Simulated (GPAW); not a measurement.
# Mg3Si (Pmm2) in GPAW: a series of runs

One crystal, Mg3Si, is run at these levels: PBEsol; tasks: single point.

Everything below comes from runs of GPAW 26.7.0. Logs are shortened: lines on timing, memory, paths and dates and some standing lists are left out, and cuts for length are marked. The log counts tension as positive stress, the text compression.

**1. The structure**

It takes space group Pmm2 (No. 25, orthorhombic). The conventional cell has a = 3.002 Å, b = 4.738 Å, c = 4.988 Å, α = 90.00°, β = 90.00°, γ = 90.00°. Si (site symmetry mm2) has 10 Mg at 2.86 to 2.93 Å and 2 Si at 3.00 Å as nearest neighbours. Mg (site symmetry mm2) is surrounded by 10 Mg at 2.85 to 3.00 Å and 2 Si at 2.86 Å. Mg (site symmetry mm2) has 8 Mg at 2.85 to 3.00 Å and 4 Si at 2.92 Å as nearest neighbours. Mg (site symmetry mm2) has 4 Si at 2.90 to 2.93 Å and 8 Mg at 2.92 to 3.00 Å as nearest neighbours.

The cell comes from a database or a generator and needn't be the stable form of this composition.

**2. Single point, PBEsol, 17.74 Å³/atom**

The input, run.py:

```python
from ase import Atoms
from ase.dft.bandgap import bandgap
from ase.io import write
from ase.units import GPa
from gpaw import GPAW, PW, setup_paths

setup_paths.insert(0, '.')

atoms = Atoms(['Si', 'Mg', 'Mg', 'Mg'],
              cell=[[3.00216096, 0.0, 0.0],
                    [0.0, 4.73778432, 0.0],
                    [0.0, 0.0, 4.98848352]],
              scaled_positions=[[0.5, 0.0, 0.164367],
                                [0.5, 0.5, 0.841382],
                                [0.0, 0.5, 0.326476],
                                [0.0, 0.0, 0.667775]],
              pbc=True)

calc = GPAW(mode=PW(800),
            xc='PBEsol',
            kpts={'size': (9, 6, 5), 'gamma': True},
            occupations={'name': 'fermi-dirac', 'width': 0.05},
            nbands=30,
            convergence={'density': 1e-05, 'energy': 1e-05},
            maxiter=150,
            txt='gpaw.txt')
atoms.calc = calc
energy = atoms.get_potential_energy()
forces = atoms.get_forces()
stress = atoms.get_stress()
calc.write('gs.gpw')
write('result.traj', atoms)
print(f'Energy: {energy:.6f} eV')
print('Forces (eV/A):')
print(forces.round(4))
print('Stress (GPa):', (stress / GPa).round(3))
print('Fermi level:', round(calc.get_fermi_level(), 4), 'eV')
print(f'Gap: {bandgap(calc)[0]:.4f} eV, direct: {bandgap(calc, direct=True)[0]:.4f} eV')
```

Potentials or basis: PAW data sets generated in the run's folder for this functional, pw.

The run is started by

```sh
$ gpaw-setup -f PBEsol Mg Si
$ OMP_NUM_THREADS=1 python run.py
```

gpaw.txt:

```text
__  _  _
 | _ |_)|_||  |
 |__||  | ||/\| - 26.7.0

Input parameters:
  mode=PW(ecut=800.0),
  convergence={'density': 1e-05, 'energy': 1e-05},
  kpts=MonkhorstPack(size=(9, 6, 5), gamma=True),
  maxiter=150,
  nbands=30,
  occupations=Occupations(name='fermi-dirac', width=0.05),
  xc=XC(name='PBEsol')

Diagonalizing LCAO Hamiltonian
Converting LCAO to pw mode
    .------.
   /|      |
  / | Mg   |
 *  |      |
 |  |      |
 Mg |      |
 | Mg------.
 | /      /
 |/ Si   /
 *------*

Atoms  # Å, Bohr magnetons
|   | symbol |        x |        y |        z |    initial magnetic moments |
|---|--------|----------|----------|----------|-----------------------------|
| 0 |     Si | 1.501080 | 0.000000 | 0.819942 | ( 0.0000,  0.0000,  0.0000) |
| 1 |     Mg | 1.501080 | 2.368892 | 4.197220 | ( 0.0000,  0.0000,  0.0000) |
| 2 |     Mg | 0.000000 | 2.368892 | 1.628620 | ( 0.0000,  0.0000,  0.0000) |
| 3 |     Mg | 0.000000 | 0.000000 | 3.331185 | ( 0.0000,  0.0000,  0.0000) |

Unit cell  # Å
| periodic |        x |        y |        z |  lengths |    angles |
|----------|----------|----------|----------|----------|-----------|
|      yes | 3.002161 | 0.000000 | 0.000000 | 3.002161 | 90.000000 |
|      yes | 0.000000 | 4.737784 | 0.000000 | 4.737784 | 90.000000 |
|      yes | 0.000000 | 0.000000 | 4.988484 | 4.988484 | 90.000000 |

Number of symmetries: 4
Symmetry operations  # r_c * U_cc + t_c -> r_c
|   | kind |            matrix            |
|---|------|------------------------------|
| 0 |  E   |  1, 0, 0,  0, 1, 0,  0, 0, 1 |
| 1 |  σ   |  1, 0, 0,  0,-1, 0,  0, 0, 1 |
| 2 |  σ   | -1, 0, 0,  0, 1, 0,  0, 0, 1 |
| 3 |  C2  | -1, 0, 0,  0,-1, 0,  0, 0, 1 |

BZ-sampling:
  Number of BZ points: 270
  Number of IBZ points: 60

  Monkhorst-Pack size: [9, 6, 5]
  Monkhorst-Pack shift: [0.0, 0.08333333333333333, 0.0]

K-points  # in reciprocal-cell coordinates
|     |                                coordinates |     weight |
|-----|--------------------------------------------|------------|
|   0 | (  0.00000000,   0.00000000,   0.00000000) | 0.00370370 |
|   1 | (  0.00000000,   0.00000000,   0.20000000) | 0.00740741 |
|   2 | (  0.00000000,   0.00000000,   0.40000000) | 0.00740741 |
|   3 | (  0.00000000,   0.16666667,   0.00000000) | 0.00740741 |
|   4 | (  0.00000000,   0.16666667,   0.20000000) | 0.01481481 |
|   5 | (  0.00000000,   0.16666667,   0.40000000) | 0.01481481 |
|   6 | (  0.00000000,   0.33333333,   0.00000000) | 0.00740741 |
|   7 | (  0.00000000,   0.33333333,   0.20000000) | 0.01481481 |
|   8 | (  0.00000000,   0.33333333,   0.40000000) | 0.01481481 |
|   9 | (  0.00000000,   0.50000000,   0.00000000) | 0.00370370 |
| ... |                                            |            |
|  59 | (  0.44444444,   0.50000000,   0.40000000) | 0.01481481 |

Plane wave coefficients: 3666
Cutoff: 800.0 eV

Spin-components: 1 (collinear spins)
Bands:           30
Projectors:      20
Spin-degeneracy: 2
Datatype:        complex128

Parallelization:
  kpt:    1
  domain: 1
  band:   1

Density:
  Valence electrons: 34.0
  Components: 1
  Grid points: [20 32 35]
  Charge: 0.0  # |e|

Potential:
  Grid points: [20 32 35]

species:
  Si:
    name:    Silicon
    Z:       14.0
    valence: 4
    core:    10
    charge:  0.0  # [|e|]
    compensation charges:
      type: gauss
      rc: 0.33  # [Å]
      lmax: 2
    cutoffs:
      filter: 1.86  # [Å]
      core: 2.06  # [Å]
    projectors
    | kind |    occ | energy [eV] | rcut [Å] |
    |------|--------|-------------|----------|
    |   3s |  2.000 |     -10.768 |    1.058 |
    |   3p |  2.000 |      -4.057 |    1.058 |
    |    s |        |      16.444 |    1.058 |
    |    p |        |      23.155 |    1.058 |
    |    d |        |       0.000 |    1.058 |

    Using partial waves for Si as LCAO basis

  Mg:
    name:    Magnesium
    Z:       12.0
    valence: 10
    core:    2
    charge:  0.0  # [|e|]
    compensation charges:
      type: gauss
      rc: 0.33  # [Å]
      lmax: 2
    cutoffs:
      filter: 1.86  # [Å]
      core: 0.54  # [Å]
    projectors
    | kind |    occ | energy [eV] | rcut [Å] |
    |------|--------|-------------|----------|
    |   2s |  2.000 |     -79.588 |    1.090 |
    |   3s |  2.000 |      -4.679 |    1.090 |
    |   2p |  6.000 |     -46.550 |    1.085 |
    |   3p |  0.000 |      -1.306 |    1.085 |
    |    d |        |       0.000 |    1.037 |

    Using partial waves for Mg as LCAO basis

Reference energy: -24184.752705  # eV

eigensolver:
  PPCG
  Converge bands: occupied
  niter=2

density mixing:
  MSR1-Mixer
  Pratt-step length: 0.05
  Maximum mixing coefficient: 0.75
  Old densities: 10
  SVD Regularization: 0.005
  Good broyden scale: 1.0
  Trust region scale: 1.0
  Backstep threshold: 4.0
  History deletion threshold: 6.0
  Fourier metric: weight=20.0, sigma=0.015

occupation numbers:
  Fermi-Dirac:
    width: 0.0500  # eV

poisson solver:
  ecut: 6400.0  # eV

xc functional:
  name: PBEsol with 2 nearest neighbor stencil

convergence criteria:
- Maximum integral of absolute [dens]ity change: 1e-05 electrons / valence electron
- Maximum [total energy] change in last 3 cyles: 1e-05 eV / valence electron
- Maximum integral of absolute [eigenst]ate change: 4e-08 eV^2 / valence electron
maximum number of iterations: 150

SCF iterations
|iter     | |      energy | eigst |  dens |
|---------|-|-------------|-------|-------|
|iter:   1| |  -10.975788 | +0.26 |       |
|iter:   2| |  -10.935820 | -2.56 | -1.43 |
|iter:   3| |  -10.820596 | -2.45 | -1.47 |
|iter:   4| |  -10.816016 | -3.02 | -1.93 |
|iter:   5| |  -10.815638 | -4.46 | -2.62 |
|iter:   6| |  -10.815614 | -5.87 | -3.28 |
|iter:   7| |  -10.815617c| -7.02 | -3.85 |
|iter:   8| |  -10.815617c| -7.50c| -4.27 |
|iter:   9| |  -10.815617c| -7.59c| -4.85 |
|iter:  10| |  -10.815617c| -8.44c| -5.65c|

Converged in 10 steps
Energy contributions relative to reference atoms: (reference = -24184.752705)

Energy contributions:
  Kinetic:           9.385393
  Coulomb:          -1.688965
  Zero:             -0.140257
  External:          0.000000
  Xc:              -18.364485
  Entropy:          -0.014607
  Spinorbit:         0.000000
  ----------------------------
  Free energy:     -10.822920
  Extrapolated:    -10.815617

dipole moment: (-8.645770, -17.184592, -0.626287)  # |e|*Ang

Fermi level: 5.759
Eigenvalues  # (at kpt = [0.000, 0.000, 0.000])
| band index |      eig [eV] | occ [0-2] |
|------------|---------------|-----------|
|          0 |       -70.010 |     2.000 |
|        ... |               |           |
|          9 |       -36.765 |     2.000 |
|         10 |       -36.764 |     2.000 |
|         11 |       -36.741 |     2.000 |
|         12 |        -4.407 |     2.000 |
|         13 |         1.582 |     2.000 |
|         14 |         1.980 |     2.000 |
[... 8 lines left out ...]
|         23 |        16.061 |     0.000 |
|         24 |        16.791 |     0.000 |
|        ... |               |           |
|         29 |        18.602 |     0.000 |

No gap
No difference between direct/indirect transitions

Forces  # eV/Ang
|       x |       y |        z |
|---------|---------|----------|
| 0.00000 | 0.00000 |  0.02864 |  # Si   0
| 0.00000 | 0.00000 | -0.05534 |  # Mg   1
| 0.00000 | 0.00000 |  0.00326 |  # Mg   2
| 0.00000 | 0.00000 |  0.02345 |  # Mg   3

Stress tensor  # eV/Ang^3
|         x |         y |         z |
|-----------|-----------|-----------|
| -0.029281 |  0.000000 |  0.000000 |
|  0.000000 | -0.034657 |  0.000000 |
|  0.000000 |  0.000000 | -0.041832 |

# Writing to gs.gpw (mode='')
```

Wall time 78 s (1 thread of Arm Neoverse V2, shared host); peak memory 0.31 GiB.

Results:

| Property | Result |
| --- | --- |
| Free energy | -10.8229 eV |
| Pressure | 5.6 GPa |
| Largest force | 0.055 eV/Å |
| Band gap on the k mesh | none (metal or under the smearing width) |

Caveat: the density grid can change from cell to cell, which puts small steps into energies and stress.

**3. Single point, PBEsol, 18.87 Å³/atom**

Edit run.py of step 2 so:

```diff
@@ -9,5 +9,5 @@
 atoms = Atoms(['Si', 'Mg', 'Mg', 'Mg'],
-              cell=[[3.00216096, 0.0, 0.0],
-                    [0.0, 4.73778432, 0.0],
-                    [0.0, 0.0, 4.98848352]],
+              cell=[[3.06470598, 0.0, 0.0],
+                    [0.0, 4.83648816, 0.0],
+                    [0.0, 0.0, 5.09241026]],
               scaled_positions=[[0.5, 0.0, 0.164367],
```

Potentials or basis: PAW data sets generated in the run's folder for this functional, pw.

The run is started by

```sh
$ gpaw-setup -f PBEsol Mg Si
$ OMP_NUM_THREADS=1 python run.py
```

Wall time 79 s (1 thread of Arm Neoverse V2, shared host); peak memory 0.32 GiB.

The run converged. Its results:

```
Free energy            : -10.9255 eV
Pressure               : 1.8 GPa
Largest force          : 0.030 eV/Å
Band gap on the k mesh : none (metal or under the smearing width)
```

Caveat: the density grid can change from cell to cell, which puts small steps into energies and stress.
